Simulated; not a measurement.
Crystal: ZrO2.

```
Zr O
1.0
     5.42060    0.00000    0.00000
    -1.93807    5.06841    0.00000
    -1.70992   -2.48582    4.88659
Zr O
3 6
Direct
  0.50000 0.00000 0.00000
  0.68254 0.81711 0.49966
  0.31746 0.18289 0.50034
  0.32644 0.82661 0.23045
  0.87397 0.03165 0.28554
  0.46460 0.62533 0.71211
  0.12603 0.96835 0.71446
  0.53540 0.37467 0.28789
  0.67356 0.17339 0.76955
```

The cell comes from a database or a generator and needn't be the stable form of this composition.

Base run:

| Quantity | Value |
| --- | --- |
| Program | unnamed code |
| Functional | PBE |
| Potentials or basis | built-in PAW |
| Cutoff | 420 eV (not typed: the program's choice for these potentials) |
| k mesh | 6 × 6 × 6 |
| Occupations | fermi-dirac, width 0.05 eV |
| Spin | no spin polarisation |
| Hubbard terms | Zr d U = 3 eV |

Its results: band gap on the k mesh 4.60 eV, indirect (least direct gap 4.97 eV); pressure 4.9 GPa; largest force 0.224 eV/Å.

Q: The run is repeated on the same cell with these changes: hubbard terms from Zr d U = 3 eV to Zr d U = 4 eV. What comes out?

A: Band gap on the k mesh 4.79 eV, indirect (least direct gap 5.07 eV); pressure 5.9 GPa; largest force 0.253 eV/Å.

Two timed runs behind this (PBE+U band structure; inputs of 9 atoms) needed 19 s of wall time each, on 4 threads of Arm Neoverse V2. Launch command: `dft run input.yaml --threads 4 --pin off --max-ram 11264MiB --backend cpu --events-out ev --progress --plain --runs-dir out`. The hosts were shared, and the program was a development build.
